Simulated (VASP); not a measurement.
YGa2:

```
Y Ga
1.0
     4.21700    0.00000    0.00000
    -2.10850    3.65203    0.00000
     0.00000    0.00000    4.11100
Y Ga
1 2
Cartesian
  0.0000 0.0000 0.0000
  2.1085 1.2173 2.0555
  0.0000 2.4347 2.0555
```

```yaml
Program: VASP 6.6.1
Task: single point
Functional: PBE
Potentials_or_basis: VASP PAW PBE potentials, release 64 (Y_sv, Ga_d)
Cutoff: 520 eV
k_mesh: 7 × 7 × 7
Occupations: fermi-dirac, width 0.05 eV
Spin: no spin polarisation
```

On this cell: pressure 0.1 GPa; largest force under 0.003 eV/Å; band gap on the k mesh none (metal or under the smearing width).

The same run follows on a disturbed copy (atoms moved at random, drawn with an rms of 0.05 Å):

```
Y Ga
1.0
     4.21700    0.00000    0.00000
    -2.10850    3.65203    0.00000
     0.00000    0.00000    4.11100
Y Ga
1 2
Cartesian
  0.0500 0.0019 -0.0112
  2.1106 1.2410 2.0337
  0.0224 2.4507 2.0610
```

**Question.** What does the disturbed cell give?

**Answer.** The energy (extrapolated to zero smearing) moves by +2.0 meV/atom; pressure 0.2 GPa; largest force 0.290 eV/Å; band gap on the k mesh none (metal or under the smearing width).

Forces in eV/Å, atoms in the order of the input:
```
Y   -0.163  0.076  0.013
Ga   0.269 -0.110 -0.005
Ga  -0.106  0.033 -0.007
```

Stress tensor (GPa, compression positive):
```
 0.37 -0.34 -0.01
-0.34  0.10  0.01
-0.01  0.01  0.08
```

Cost: of two timed runs behind this (PBE single point; inputs of 3 atoms), the shorter took 46 s of wall time and the longer 2.7 min, on one MPI rank of Intel Xeon Platinum 8559C (Emerald Rapids). Launch command: `mpirun -np 1 vasp_std > vasp.out`. The hosts were shared with other jobs.
